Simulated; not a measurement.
YCuTe2:

```
Te Y Cu
1.0
     4.35820    0.00000    0.00000
    -2.17910    3.77432    0.00000
     0.00000    0.00000    6.90057
Te Y Cu
2 1 1
Direct
  0.66667 0.33333 0.26497
  0.33333 0.66667 0.74514
  0.00000 0.00000 0.99056
  0.33333 0.66667 0.36533
```

The cell comes from a database or a generator and needn't be the stable form of this composition.

```yaml
Program: an electronic-structure code
Task: single point
Functional: PBE
Potentials_or_basis: built-in PAW
Cutoff: "420 eV (not typed: the program's choice for these potentials)"
k_mesh: 7 × 7 × 4
Occupations: fermi-dirac, width 0.05 eV
Spin: no spin polarisation
```

On this cell: pressure 0.3 GPa; largest force 0.045 eV/Å; band gap on the k mesh 0.63 eV, indirect (least direct gap 1.26 eV).

The same run follows on a disturbed copy (atoms moved at random, drawn with an rms of 0.05 Å):

```
CELL_PARAMETERS angstrom
4.35820 0.00000 0.00000
-2.17910 3.77432 0.00000
0.00000 0.00000 6.90057
ATOMIC_POSITIONS crystal
Te 0.65583 0.32643 0.26447
Te 0.34059 0.66443 0.74002
Y 0.99896 0.00401 0.99465
Cu 0.33145 0.66334 0.35907
```

Question: What does the disturbed cell give?

Answer: The energy moves by +4.8 meV/atom; pressure 0.1 GPa; largest force 0.412 eV/Å; band gap on the k mesh 0.57 eV, indirect (least direct gap 1.16 eV).

Forces on the atoms (eV/Å):
```
Te   0.196  0.117  0.067
Te  -0.148  0.030  0.274
Y    0.065 -0.100 -0.395
Cu  -0.113 -0.047  0.054
```

Stress tensor (GPa, compression positive):
```
 0.05  0.00  0.32
 0.00  0.18  0.03
 0.32  0.03 -0.02
```

Caveats: odd divisions of the mesh miss points on the zone boundary, where band edges often lie, so the gap on the mesh can be too wide; spin-orbit coupling is left out, which moves the levels of the heavy elements.

A k mesh can miss the band edges.

Run times: of two timed runs behind this (PBE single point; inputs of 4 atoms), the shorter took 9 s of wall time and the longer 15 s, on 2 threads of Intel Xeon at 2.8 GHz (Skylake/Cascade Lake). Launch command: `dft run input.yaml --threads 2 --pin off --max-ram 5120MiB --backend cpu --events-out ev --progress --plain --runs-dir out`. The hosts were shared, so the times are rough. The program was a development build.
